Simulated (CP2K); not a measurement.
In2Pt (Damiaoite) under changes of volume

One of the cells (21.479 Å³/atom); the others are scaled copies at fixed shape and fractional positions:

```xyz
3
Lattice="4.5000 0.0000 0.0000 2.2500 3.8971 0.0000 2.2500 1.2990 3.6743" Properties=species:S:1:pos:R:3 pbc="T T T"
Pt    0.0000    0.0000    0.0000
In    6.7500    3.8971    2.7557
In    2.2500    1.2990    0.9186
```

- Program: CP2K 2026.2
- Functional: PBE
- Potentials or basis: POTENTIAL_UZH Pt GTH-PBE-q18, In GTH-PBE-q13; TZVP-MOLOPT-PBE-GTH basis
- Density cutoff: 6123 eV
- k mesh: 7 × 7 × 7
- Occupations: fermi-dirac, width 0.05 eV
- Spin: no spin polarisation

```tsv
volume (Å³/atom)	energy over the lowest point (meV/atom)	pressure (GPa)
20.190	110.18	15.4
20.620	?	?
21.049	45.04	9.0
21.479	24.35	6.4
21.908	10.43	4.0
22.338	2.53	1.9
22.767	0.00	0.0
```

Problem. What does the run at 20.620 Å³/atom give?

Solution. Energy over the lowest point 73.34 meV/atom; pressure 12.0 GPa.

Worked out: A Birch-Murnaghan fit of order 3 (a polynomial in V^(-2/3)) to the other rows has its minimum at 22.77 Å³/atom, just outside them, with B0 = V·E''(V) = 94 GPa and B' = 5.2. It gives 73.30 meV/atom at 20.620 Å³/atom, against the run's 73.34, and -dE/dV = 12.1 GPa, against 12.0.

Energies are extrapolated to zero smearing.

Caveats: the basis of atomic orbitals isn't converged, which shifts pressures, moduli and gaps.

Time and hardware: 7 timed runs behind this (PBE single point; inputs of 3 atoms) took 1.8 to 2.1 min of wall time each (median 1.9 min), on one thread of Arm Neoverse V1. Launch command: `OMP_NUM_THREADS=1 cp2k.psmp -i in2pt_eos.inp -o in2pt_eos.out`. The hosts were shared with other jobs, which can slow a run.
